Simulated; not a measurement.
**Straining Cs2Se**

All numbers below come from an electronic-structure code, DFT PBEsol, scalar-relativistic, plane waves, PAW. Run with 420 eV cutoff, 6×6×2 k-mesh, Gaussian smearing of 0.02 eV, no spin polarisation.

The relaxed crystal:

```
Cs Se
1.0
     5.86191    0.00000    0.00000
    -2.93096    5.07657    0.00000
     0.00000    0.00000   14.35325
Cs Se
6 3
Direct
  0.33333 0.66667 0.41664
  0.33333 0.66667 0.91670
  0.00000 0.00000 0.74997
  0.00000 0.00000 0.25003
  0.66667 0.33333 0.08330
  0.66667 0.33333 0.58336
  0.00000 0.00000 0.00000
  0.66667 0.33333 0.33333
  0.33333 0.66667 0.66667
```

Deformation: biaxial strain in the a-b plane, with the length and tilt of c and the atoms relaxed, all within the symmetry that the strain leaves. Energies are extrapolated to zero smearing. Gaps are Kohn–Sham gaps, read on the k-mesh where the zone wasn't searched.

Spin-orbit coupling is left out, which matters for the bands and energies of heavy elements.

**Question.** Give the structure at -1.5 %.

**Answer.**
```
Cs Se
1.0
     5.77398    0.00000    0.00000
    -2.88699    5.00042    0.00000
     0.00000    0.00000   14.59103
Cs Se
6 3
Direct
  0.33333 0.66667 0.41890
  0.33333 0.66667 0.91443
  0.00000 0.00000 0.75223
  0.00000 0.00000 0.24777
  0.66667 0.33333 0.08557
  0.66667 0.33333 0.58110
  0.00000 0.00000 0.00000
  0.66667 0.33333 0.33333
  0.33333 0.66667 0.66667
```
Space group R-3m (166), 1.3 meV/atom over the relaxed crystal.

Run times: 4 of the runs behind this (inputs of 9 atoms) took 39 s to 4.7 min of wall time each, on one thread (processor not recorded). Of these: PBEsol single point, 39 s; PBEsol cell relaxation (2 runs), 3.2 to 3.3 min each. This isn't a like-for-like benchmark. The program was a development build.
